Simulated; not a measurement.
# Au (Fm-3m): notebook

The runs below take Au through band structure, with PBEsol.

All numbers are computed with an electronic-structure code; they aren't measurements. Logs are shortened: lines on timing, memory, paths and dates and some standing lists are left out, and cuts for length are marked.

## (1) The structure

The structure is cubic, space group Fm-3m (No. 225). Conventional cell: a = 4.070 Å, b = 4.070 Å, c = 4.070 Å, α = 90.00°, β = 90.00°, γ = 90.00°. Around Au (site symmetry m-3m) lie 12 Au at 2.88 Å.

## (2) Band structure, PBEsol

The input, input.yaml:

```yaml
crystal:
  lattice:
    - [0.0, 2.035, 2.035]
    - [2.035, 0.0, 2.035]
    - [2.035, 2.035, 0.0]
  atoms:
    - { symbol: Au, position: [0.0, 0.0, 0.0] }
kpoints:
  mp_grid: { grid: [11, 11, 11] }
  band_path:
    path:
      - [0.0, 0.0, 0.0]
      - [0.5, 0.0, 0.5]
      - [0.5, 0.25, 0.75]
      - [0.375, 0.375, 0.75]
      - [0.0, 0.0, 0.0]
      - [0.5, 0.5, 0.5]
      - [0.625, 0.25, 0.625]
      - [0.5, 0.25, 0.75]
    npoints: 6
scf:
  occupations: { method: fermi_dirac, width: 0.05 }
hamiltonian:
  xc: pbesol
  pseudopotentials: { kind: all_electron, lapw: { basis_error: 0.001 } }
output:
  forces: true
  stress: true
  eigenvalues: true
```

Potentials or basis: all-electron LAPW, scalar-relativistic.

Command:

```console
$ dft run input.yaml --threads 1 --pin off --max-ram 3072MiB --backend cpu --events-out ev --progress --plain --runs-dir out
```

Output:

```text
Warning: RAYON_NUM_THREADS=1 ignored (pool sized by the plan → 1); use --threads N
LAPW: plane waves up to 8.090 Å⁻¹, error target 1.0e-3 eV per atom; small_component_spin mean_spin; Au in spheres of 1.439 Å, 43 of its electrons in bands, Dirac shells [] (how accurate: hamiltonian.pseudopotentials.lapw.basis_error, Limitations)
Engine: dft, aarch64-unknown-linux-gnu
Pseudopotentials: kind: all_electron
Pseudopotential: Au, LAPW, valence charge 43, lapw/all_electron/scalar/gaussian/Au, Koelling and Harmon's equation, gaussian nucleus
Functional definition: PBEsol
  exchange = pbesol_x
  correlation = pbesol_c
Crystal: 1 atoms, lattice volume = 16.855 Å³
Basis set: ecut = 249.32731642906114 eV, 169 PW (Γ), exchange–correlation at level 2
Bands: 26, of which v1, the nominal top of the filled ones, is band 22 counted from 1 (21 counted from 0)
Symmetry: 48 space group operations
Space group: Fm-3m (ITA 225), of the structure as read, at distance tolerance 2.6e-5 Å
k-points: 56 of 1331
Non-local potential: Au, projectors of the file, none
Initial density: superposition of atomic densities (chi_scale 0.1, normalization cell)
Initial wavefunctions: plane waves of lowest kinetic energy (no species holds an atomic orbital)
Functional: x = pbesol(κ = 0.804, μ = 0.12345679012345678), c = pbesol(β = 0.046)
iter 1 solved again at ethr=1.38e-4 eV; its pass at ethr=1.00e-1 eV (dr2=5.92e-2 eV) is discarded
SCF iter   1: F=—  HF=-517082.987612 eV  |F-HF|=—  |Δ(HF+E_count)|=         —  Δρ=2.50e-2  dr2=5.94e-2  ethr=1.38e-4  ⟨swp⟩=3.0  Hψ=9126  notcnv=0
preconditioner: auto → Kerker (q_TF=auto, 3.189 Å⁻¹)  [metal: Δε(μ)=0.028 eV  Ē_g=15.663 eV  σ=0.050 eV  W_gap=0.14  n_scr=14 (ndim 8)  ℏωp=30.0 eV  f_vac=0.042  D(μ)=0.42/eV (n_scr^D=0)]
iter 2 solved again at ethr=1.32e-5 eV; its pass at ethr=1.38e-4 eV (dr2=5.67e-3 eV) is discarded
SCF iter   2: F=—  HF=-517082.712981 eV  |F-HF|=—  |Δ(HF+E_count)|=   2.75e-1  Δρ=6.38e-3  dr2=5.67e-3  ethr=1.32e-5  ⟨swp⟩=2.0  Hψ=7500  notcnv=0
preconditioner: auto → none  [insulator: Δε(μ)=0.246 eV  Ē_g=16.172 eV  σ=0.050 eV  W_gap=0.83  n_scr=14 (ndim 8)  ℏωp=30.0 eV  f_vac=0.033  D(μ)=0.14/eV (n_scr^D=0)  ε∞_Penn≈4.4]
SCF iter   3: F=—  HF=-517082.688716 eV  |F-HF|=—  |Δ(HF+E_count)|=   2.43e-2  Δρ=5.00e-3  dr2=3.00e-3  ethr=1.32e-5  ⟨swp⟩=2.0  Hψ=4237  notcnv=0
SCF iter   4: F=—  HF=-517082.687340 eV  |F-HF|=—  |Δ(HF+E_count)|=   1.38e-3  Δρ=1.56e-3  dr2=3.03e-4  ethr=6.98e-6  ⟨swp⟩=2.0  Hψ=4178  notcnv=0
SCF iter   5: F=—  HF=-517082.687244 eV  |F-HF|=—  |Δ(HF+E_count)|=   9.61e-5  Δρ=1.94e-4  dr2=4.88e-6  ethr=7.05e-7  ⟨swp⟩=2.0  Hψ=4237  notcnv=0
SCF iter   6: F=-517082.687246 eV  HF=-517082.687246 eV  |F-HF|=7.22e-9  |Δ(HF+E_count)|=   1.77e-6  Δρ=7.90e-6  dr2=6.46e-9  ethr=1.14e-8  ⟨swp⟩=2.0  Hψ=4237  notcnv=0
SCF 1 converged in 6 iterations: F = -517082.687246 eV  dr2 = 6.46e-9
NSCF: frozen V_eff on 43 k-points
SCF converged after 6 iterations
Free energy (F): -517082.687246 eV
Harris-Foulkes:  -517082.687246 eV  (|F-HF|=7.22e-9)
Internal energy: -517082.685712 eV  (E = F + TS)
E sigma→0 (E₀):  -517082.686479 eV
Entropy (-TS):   -0.001534 eV (-1.534 meV/atom)
Fermi energy:    25.357457 eV
--- Per-component energies (eV) ---
  E_band       = -3835.111680
  E_kinetic    = 589302.336973
  E_xc         = -9771.645753
  E_electrostatic = -1096613.376932  (all electrons and nuclei)
  E_smearing   = -0.001534  (= −TS)
  E_closure    = 0.000000  (closes the sum)
  E_atoms      = -517078.755165  (free atoms, spherical and without spin; not in F)
  Σ components = -517082.687246   (vs F -517082.687246, Δ=0.00e0)
  Basis errors (estimates in eV, not in F): energy 1.9e-4 per atom: plane waves 1.7e-4 (1.3e-4 summed), levels above the bands 5.6e-155, relativity 3.7e-9, radial functions 1.6e-5, core shells 1.4e-8; eigenvalues (radial functions only) 9.6e-7; not estimated: angular momenta, meshes, grids; target (lapw.basis_error) 1.0e-3; muffin-tin radii Au 1.439 Å
--- Forces (eV/Å), atoms counted from 1 ---
  atom   1  Au     0.00000000    -0.00000000    -0.00000000
  max |Σ_I F_I| component: 4.62e-33 eV/Å
--- Stress (GPa, compression-positive) ---
        1.655819      -0.000000       0.000000
       -0.000000       1.655819       0.000000
        0.000000       0.000000       1.655819
  P = ⅓ Tr σ = 1.6558 GPa (16.558 kbar)
--- Band table (eV; the first three rows and the last of 56) ---
  k-point 0: bands = ["-297.2413", "-297.2413", "-297.2413", "-297.2286", "-297.2286", "-80.1723", "-53.2110", "-53.2010", "-53.2010", "-53.2010", "-53.1947", "-53.1947", "-53.1947", "-31.4619", "-31.4619", "-31.4619", "15.3086", "20.6188", "20.6188", "20.6188", "22.1831", "22.1831", "39.7561", "43.8139", "43.8139", "43.8139"]
  k-point 1: bands = ["-297.2413", "-297.2413", "-297.2413", "-297.2286", "-297.2286", "-80.1713", "-53.2110", "-53.2011", "-53.2011", "-53.2010", "-53.1948", "-53.1947", "-53.1947", "-31.4803", "-31.4647", "-31.4647", "15.5982", "20.5257", "20.7162", "20.7162", "22.1414", "22.1414", "40.0830", "42.2089", "44.1620", "44.1620"]
  k-point 2: bands = ["-297.2413", "-297.2413", "-297.2413", "-297.2286", "-297.2286", "-80.1687", "-53.2108", "-53.2013", "-53.2013", "-53.2010", "-53.1948", "-53.1946", "-53.1946", "-31.5296", "-31.4721", "-31.4721", "16.3934", "20.3714", "20.8922", "20.8922", "22.1438", "22.1438", "39.0693", "40.9209", "45.0194", "45.0194"]
  k-point 55: bands = ["-297.2413", "-297.2413", "-297.2413", "-297.2286", "-297.2286", "-80.1557", "-53.2103", "-53.2020", "-53.2020", "-53.2017", "-53.1944", "-53.1944", "-53.1944", "-31.6227", "-31.6103", "-31.5467", "19.2971", "19.8345", "20.4245", "22.0636", "23.6421", "29.5896", "31.2776", "32.2694", "35.4588", "46.5051"]
```

It took 9.5 s on 1 thread of Arm Neoverse V1, shared host; peak memory 0.27 GiB.

What came out:

* Free energy: -517082.6872 eV
* Pressure: 1.7 GPa
* Band gap along the path: none (metal or under the smearing width)

Levels at the corners of the path, in eV from the Fermi level:
| point | band 19 | band 20 | band 21 | band 22 | band 23 | band 24 |
| --- | --- | --- | --- | --- | --- | --- |
| Γ | -4.74 | -4.74 | -3.17 | -3.17 | 14.40 | 18.46 |
| X | -1.98 | -1.61 | -1.61 | 0.91 | 5.85 | 9.97 |
| W | -5.23 | -3.34 | -1.61 | 4.75 | 6.30 | 6.30 |
| K | -3.88 | -2.89 | -2.07 | 3.85 | 4.66 | 7.48 |
| Γ | -4.74 | -4.74 | -3.17 | -3.17 | 14.40 | 18.46 |
| L | -4.78 | -1.94 | -1.94 | -1.09 | 3.13 | 13.85 |
| U | -3.88 | -2.89 | -2.07 | 3.85 | 4.66 | 7.48 |
| W | -5.23 | -3.34 | -1.61 | 4.75 | 6.30 | 6.30 |

Caveat: spin-orbit coupling is left out, which moves the levels of the heavy elements.

## (3) Band structure, PBEsol

Edit input.yaml of step 2 so:

```diff
@@ -24,3 +24,6 @@
   xc: pbesol
-  pseudopotentials: { kind: all_electron, lapw: { basis_error: 0.001 } }
+  pseudopotentials:
+    kind: all_electron
+    lapw: { basis_error: 0.001 }
+    relativity: none
 output:
```

Potentials or basis: all-electron LAPW, non-relativistic.

Command:

```console
$ dft run input.yaml --threads 1 --pin off --max-ram 3072MiB --backend cpu --events-out ev --progress --plain --runs-dir out
```

Wall time 9.1 s (1 thread of Arm Neoverse V1, shared host); peak memory 0.26 GiB.

Results (log left out):

```
Free energy             : -486127.9193 eV
Pressure                : 28.7 GPa
Band gap along the path : none (metal or under the smearing width)
```

Levels at the corners of the path, in eV from the Fermi level:
| point | band 18 | band 19 | band 20 | band 21 | band 22 | band 23 | band 24 | band 25 |
| --- | --- | --- | --- | --- | --- | --- | --- | --- |
| Γ | -6.23 | -6.23 | -6.23 | -4.74 | -4.74 | 13.35 | 17.78 | 17.78 |
| X | -8.24 | -3.61 | -3.25 | -3.25 | 1.06 | 8.10 | 10.05 | 10.05 |
| W | -6.54 | -6.54 | -4.74 | -3.25 | 6.13 | 6.13 | 7.77 | 8.72 |
| K | -7.20 | -5.16 | -4.43 | -3.69 | 4.41 | 5.44 | 8.10 | 12.61 |
| Γ | -6.23 | -6.23 | -6.23 | -4.74 | -4.74 | 13.35 | 17.78 | 17.78 |
| L | -6.26 | -6.26 | -3.57 | -3.57 | -1.07 | 4.72 | 12.85 | 17.14 |
| U | -7.20 | -5.16 | -4.43 | -3.69 | 4.41 | 5.44 | 8.10 | 12.61 |
| W | -6.54 | -6.54 | -4.74 | -3.25 | 6.13 | 6.13 | 7.77 | 8.72 |

Caveat: the pressure on the cell as given is tens of GPa; relativity is left out, which matters for the heavier elements; spin-orbit coupling is left out, which moves the levels of the heavy elements.

## (4) Band structure, PBEsol

Edit input.yaml of step 3 so:

```diff
@@ -24,6 +24,3 @@
   xc: pbesol
-  pseudopotentials:
-    kind: all_electron
-    lapw: { basis_error: 0.001 }
-    relativity: none
+  pseudopotentials: { kind: all_electron, datasets: crystal }
 output:
```

Potentials or basis: all-electron PAW datasets made for the crystal.

Command:

```console
$ dft run input.yaml --threads 1 --pin off --max-ram 3072MiB --backend cpu --events-out ev --progress --plain --runs-dir out
```

Wall time 7.2 s (1 thread of Arm Neoverse V1, shared host); peak memory 0.36 GiB.

It converged, with:

```yaml
Free_energy: -517082.6874 eV
Pressure: 1.7 GPa
Band_gap_along_the_path: none (metal or under the smearing width)
```

Levels at the corners of the path, in eV from the Fermi level:
```
point  band 3  band 4  band 5  band 6  band 7  band 8
    Γ   -4.74   -4.74   -3.17   -3.17   14.40   18.46
    X   -1.98   -1.61   -1.61    0.91    5.85    9.97
    W   -5.23   -3.34   -1.61    4.75    6.30    6.30
    K   -3.88   -2.89   -2.07    3.85    4.66    7.48
    Γ   -4.74   -4.74   -3.17   -3.17   14.40   18.46
    L   -4.78   -1.94   -1.94   -1.09    3.13   13.85
    U   -3.88   -2.89   -2.07    3.85    4.66    7.48
    W   -5.23   -3.34   -1.61    4.75    6.30    6.30
```

Caveat: spin-orbit coupling is left out, which moves the levels of the heavy elements.

## (5) Band structure, PBEsol

Edit input.yaml of step 4 so:

```diff
@@ -24,3 +24,6 @@
   xc: pbesol
-  pseudopotentials: { kind: all_electron, datasets: crystal }
+  pseudopotentials:
+    kind: all_electron
+    lapw: { basis_error: 0.001 }
+    dirac_shells: { Au: ["4p", "4d"] }
 output:
```

Potentials or basis: all-electron LAPW, inner shells corrected to Dirac's equation.

Command:

```console
$ dft run input.yaml --threads 1 --pin off --max-ram 3072MiB --backend cpu --events-out ev --progress --plain --runs-dir out
```

Output:

```text
Warning: RAYON_NUM_THREADS=1 ignored (pool sized by the plan → 1); use --threads N
LAPW: plane waves up to 8.090 Å⁻¹, error target 1.0e-3 eV per atom; small_component_spin mean_spin; Au in spheres of 1.439 Å, 43 of its electrons in bands, Dirac shells [2p, 3p, 4p, 3d, 4d] (how accurate: hamiltonian.pseudopotentials.lapw.basis_error, Limitations)
[... 2 set-up lines as earlier in the session ...]
Pseudopotential: Au, LAPW, valence charge 43, lapw/all_electron/scalar/gaussian/Au, Koelling and Harmon's equation with Dirac's for 2p 3p 4p 3d 4d, gaussian nucleus
[... 3 set-up lines as earlier in the session ...]
Crystal: 1 atoms, lattice volume = 16.855 Å³
Basis set: ecut = 249.34861267445888 eV, 169 PW (Γ), exchange–correlation at level 2
Bands: 26, of which v1, the nominal top of the filled ones, is band 22 counted from 1 (21 counted from 0)
[... 2 set-up lines as earlier in the session ...]
k-points: 56 of 1331
[... 4 set-up lines as earlier in the session ...]
iter 1 solved again at ethr=1.37e-4 eV; its pass at ethr=1.00e-1 eV (dr2=5.91e-2 eV) is discarded
SCF iter   1: F=—  HF=-518061.588038 eV  |F-HF|=—  |Δ(HF+E_count)|=         —  Δρ=2.50e-2  dr2=5.93e-2  ethr=1.37e-4  ⟨swp⟩=3.0  Hψ=9128  notcnv=0
preconditioner: auto → Kerker (q_TF=auto, 3.189 Å⁻¹)  [metal: Δε(μ)=0.028 eV  Ē_g=15.668 eV  σ=0.050 eV  W_gap=0.14  n_scr=14 (ndim 8)  ℏωp=30.0 eV  f_vac=0.042  D(μ)=0.42/eV (n_scr^D=0)]
iter 2 solved again at ethr=1.32e-5 eV; its pass at ethr=1.37e-4 eV (dr2=5.68e-3 eV) is discarded
SCF iter   2: F=—  HF=-518061.313954 eV  |F-HF|=—  |Δ(HF+E_count)|=   2.74e-1  Δρ=6.39e-3  dr2=5.68e-3  ethr=1.32e-5  ⟨swp⟩=2.0  Hψ=7500  notcnv=0
preconditioner: auto → none  [insulator: Δε(μ)=0.246 eV  Ē_g=16.176 eV  σ=0.050 eV  W_gap=0.83  n_scr=14 (ndim 8)  ℏωp=30.0 eV  f_vac=0.033  D(μ)=0.14/eV (n_scr^D=0)  ε∞_Penn≈4.4]
SCF iter   3: F=—  HF=-518061.289774 eV  |F-HF|=—  |Δ(HF+E_count)|=   2.42e-2  Δρ=5.00e-3  dr2=3.00e-3  ethr=1.32e-5  ⟨swp⟩=2.0  Hψ=4237  notcnv=0
SCF iter   4: F=—  HF=-518061.288401 eV  |F-HF|=—  |Δ(HF+E_count)|=   1.37e-3  Δρ=1.56e-3  dr2=3.04e-4  ethr=6.97e-6  ⟨swp⟩=2.0  Hψ=4179  notcnv=0
SCF iter   5: F=—  HF=-518061.288304 eV  |F-HF|=—  |Δ(HF+E_count)|=   9.63e-5  Δρ=1.94e-4  dr2=4.90e-6  ethr=7.07e-7  ⟨swp⟩=2.0  Hψ=4237  notcnv=0
SCF iter   6: F=-518061.288306 eV  HF=-518061.288306 eV  |F-HF|=6.93e-9  |Δ(HF+E_count)|=   1.77e-6  Δρ=7.94e-6  dr2=6.53e-9  ethr=1.14e-8  ⟨swp⟩=2.0  Hψ=4237  notcnv=0
SCF 1 converged in 6 iterations: F = -518061.288306 eV  dr2 = 6.53e-9
NSCF: frozen V_eff on 43 k-points
SCF converged after 6 iterations
Free energy (F): -518061.288306 eV
Harris-Foulkes:  -518061.288306 eV  (|F-HF|=6.93e-9)
Internal energy: -518061.286773 eV  (E = F + TS)
E sigma→0 (E₀):  -518061.287540 eV
Entropy (-TS):   -0.001533 eV (-1.533 meV/atom)
Fermi energy:    25.370967 eV
--- Per-component energies (eV) ---
  E_band       = -3830.617277
  E_kinetic    = 594668.641448
  E_xc         = -9801.501327
  E_electrostatic = -1102928.426895  (all electrons and nuclei)
  E_smearing   = -0.001533  (= −TS)
  E_closure    = -0.000000  (closes the sum)
  E_atoms      = -518057.360214  (free atoms, spherical and without spin; not in F)
  Σ components = -518061.288306   (vs F -518061.288306, Δ=0.00e0)
  Basis errors (estimates in eV, not in F): energy 1.9e-4 per atom: plane waves 1.7e-4 (1.3e-4 summed), levels above the bands 6.0e-155, relativity 8.9e-8, radial functions 1.6e-5, core shells 1.5e-8; eigenvalues (radial functions only) 9.6e-7; not estimated: angular momenta, meshes, grids; target (lapw.basis_error) 1.0e-3; muffin-tin radii Au 1.439 Å
--- Forces (eV/Å), atoms counted from 1 ---
  atom   1  Au    -0.00000000     0.00000000    -0.00000000
  max |Σ_I F_I| component: 5.96e-32 eV/Å
--- Stress (GPa, compression-positive) ---
        1.785908      -0.000000       0.000000
       -0.000000       1.785908      -0.000000
        0.000000      -0.000000       1.785908
  P = ⅓ Tr σ = 1.7859 GPa (17.859 kbar)
--- Band table (eV; the first three rows and the last of 56) ---
  k-point 0: bands = ["-296.9291", "-296.9291", "-296.9291", "-296.9164", "-296.9164", "-80.1196", "-53.1484", "-53.1383", "-53.1383", "-53.1383", "-53.1321", "-53.1321", "-53.1321", "-31.4142", "-31.4142", "-31.4142", "15.3201", "20.6275", "20.6275", "20.6275", "22.1928", "22.1928", "39.7618", "43.8228", "43.8228", "43.8228"]
  k-point 1: bands = ["-296.9291", "-296.9291", "-296.9291", "-296.9164", "-296.9164", "-80.1186", "-53.1483", "-53.1384", "-53.1384", "-53.1383", "-53.1321", "-53.1321", "-53.1321", "-31.4328", "-31.4170", "-31.4170", "15.6098", "20.5344", "20.7249", "20.7249", "22.1511", "22.1511", "40.0892", "42.2188", "44.1716", "44.1716"]
  k-point 2: bands = ["-296.9291", "-296.9291", "-296.9291", "-296.9164", "-296.9164", "-80.1159", "-53.1482", "-53.1387", "-53.1387", "-53.1383", "-53.1322", "-53.1320", "-53.1320", "-31.4822", "-31.4245", "-31.4245", "16.4051", "20.3802", "20.9011", "20.9011", "22.1534", "22.1534", "39.0824", "40.9274", "45.0313", "45.0313"]
  k-point 55: bands = ["-296.9291", "-296.9291", "-296.9291", "-296.9164", "-296.9164", "-80.1029", "-53.1477", "-53.1394", "-53.1393", "-53.1390", "-53.1318", "-53.1318", "-53.1317", "-31.5756", "-31.5632", "-31.4994", "19.3055", "19.8434", "20.4338", "22.0733", "23.6530", "29.6053", "31.2932", "32.2852", "35.4740", "46.5156"]
```

bands.tsv:

```text
[... 55 lines left out ...]
7.236067	-322.300069	-322.300069	-322.300069	-322.287413	-322.287413	-105.473772	-78.518630	-78.510349	-78.510288	-78.510037	-78.502773	-78.502770	-78.502722	-56.947615	-56.931943	-56.874168	-6.085522	-5.495760	-4.961116	-3.310019	-1.634455	4.637103	5.818258	6.828845	9.611997	21.838187
7.327035	-322.300069	-322.300069	-322.300069	-322.287413	-322.287413	-105.473740	-78.518629	-78.510316	-78.510316	-78.510046	-78.502765	-78.502765	-78.502733	-56.939589	-56.939589	-56.875299	-6.064037	-5.236180	-5.236180	-3.346456	-1.611401	4.752269	6.299366	6.299366	9.465170	22.553788
```

It took 9.8 s on 1 thread of Arm Neoverse V1, shared host; peak memory 0.27 GiB.

What came out:

```
Free energy             : -518061.2883 eV
Pressure                : 1.8 GPa
Band gap along the path : none (metal or under the smearing width)
```

Levels at the corners of the path, in eV from the Fermi level:
```csv
point,band 19,band 20,band 21,band 22,band 23,band 24
Γ,-4.74,-4.74,-3.18,-3.18,14.39,18.45
X,-1.99,-1.61,-1.61,0.91,5.85,9.97
W,-5.24,-3.35,-1.61,4.75,6.30,6.30
K,-3.89,-2.89,-2.08,3.85,4.67,7.48
Γ,-4.74,-4.74,-3.18,-3.18,14.39,18.45
L,-4.78,-1.94,-1.94,-1.09,3.13,13.85
U,-3.89,-2.89,-2.08,3.85,4.67,7.48
W,-5.24,-3.35,-1.61,4.75,6.30,6.30
```

Caveat: spin-orbit coupling is left out, which moves the levels of the heavy elements.

## (6) Summary

| potentials or basis | cutoff (eV) | basis error allowed | pressure (GPa) |
| --- | --- | --- | --- |
| all-electron LAPW, scalar-relativistic | 249 | 0.001 eV/atom | 1.7 |
| all-electron LAPW, non-relativistic | 250 | 0.001 eV/atom | 28.7 |
| all-electron PAW datasets made for the crystal | 260 | - | 1.7 |
| all-electron LAPW, inner shells corrected to Dirac's equation | 249 | 0.001 eV/atom | 1.8 |

Alike in all rows: task band structure; level PBEsol; no spin polarisation; cell as given; k mesh 11 × 11 × 11; smearing fermi-dirac 0.05 eV.

Caveats: spin-orbit coupling is left out, which moves the levels of the heavy elements; the pressure on the cell as given is tens of GPa (some runs); relativity is left out, which matters for the heavier elements (some runs).

Compare energies only between runs with the same functional and basis.
